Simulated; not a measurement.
HfH2 (I4/mmm), a vibration from a frozen displacement

All numbers below come from DFT PBEsol, scalar-relativistic, plane waves, PAW. Cutoff 420 eV, Γ-centred 20×20×20 k-points, Gaussian smearing of 0.15 eV. Spin–orbit coupling is left out, which matters for the heavy elements here. No spin polarisation. Energies are free energies at this smearing, counted from the undisturbed cell; pressure is positive in compression.

Zero of the scan (as given, not relaxed at this level; it stands at -5.1 GPa, and it needn't be the usual structure):

```
Hf H
1.0
    -1.73900    1.73900    2.18050
     1.73900   -1.73900    2.18050
     1.73900    1.73900   -2.18050
Hf H
1 2
Direct
  0.00000 0.00000 0.00000
  0.75000 0.25000 0.50000
  0.25000 0.75000 0.50000
```

Every Hf atom is moved by x along the Cartesian unit vector (-0.847, 0.000, -0.531); the cell and all other atoms stay fixed. The cell's volume is 26.38 Å³; the moved atoms weigh 178.490 u together and the others 2.016 u. Some rows repeat others by symmetry and weren't run.

| x (Å) | ΔE (meV/cell) | total force on the moved atoms along the move (eV/Å) | pressure (GPa) |
| --- | --- | --- | --- |
| -0.2000 | 171.68 | 1.8230 | -2.6885 |
| -0.1750 | 129.52 | 1.5521 | -3.2541 |
| -0.1500 | 93.93 | 1.2980 | -3.7405 |
| -0.1000 | 40.90 | 0.8316 | -4.4815 |
| -0.0500 | 10.10 | 0.4056 | -4.9218 |
| 0.0000 | 0.00 | 0.0000 | -5.0677 |
| 0.0500 | 10.10 | -0.4056 | -4.9218 |
| 0.1000 | 40.90 | -0.8316 | -4.4815 |
| 0.1500 | 93.93 | -1.2980 | -3.7405 |
| 0.1750 | 129.52 | -1.5521 | -3.2541 |
| 0.2000 | 171.68 | -1.8230 | -2.6885 |

Question: What frequency belongs to this motion?

Answer: The force constant is k = −dF/dx = 8.113 eV/Å², from the parabola through x = -0.0500, 0 and 0.0500. In every cell the moved atoms swing against the rest, so the mass is μ = m₁m₂/(m₁ + m₂) = 1.993 u, and ν̃ = 521.5 cm⁻¹ × √(|k|/μ) = 1052 cm⁻¹, at this cell's pressure of -5.1 GPa. The pattern needn't be a normal mode: ν̃² is then a weighted mean of the squared nonzero frequencies at the zone centre of this cell, so it lies between the lowest and the highest of them.

Question: How far does the harmonic law reach?

Answer: At x = -0.200 Å, kx²/2 = 162.26 meV against the computed 171.68 meV (+5.8 %): the well is still close to harmonic there.

Question: The pressure changes with x². What does that say about the frequency under compression?

Answer: With E = k(V)x²/2, k ∝ V^(−2γ) and x scaling with the cell as V^(1/3), P − P0 = −∂E/∂V = (2γ − 2/3) ΔE/V. At x = 0.1000 Å, V(P − P0) = 26.38 × 0.58620 / 160.2 eV = 96.51 meV and ΔE = 40.90 meV, so γ = 1/3 + V(P − P0)/(2ΔE) = 1.51. This is the Grüneisen parameter of the motion under uniform scaling of the cell: shrinking the cell evenly by 1 % in volume raises the frequency by about 1.51 %.

In a metal these slopes depend on the k mesh and the smearing.

Timing: 6 of the runs behind this (PBEsol single point; inputs of 3 atoms) needed 19 s to 2.1 min of wall time each (median 88 s), on one thread of Arm Neoverse V1. Launch command: `dft run input.yaml --threads 1 --pin off --max-ram 2560MiB --backend cpu --events-out ev --progress --plain --runs-dir out`. The hosts were shared with other jobs. The program was a development build.
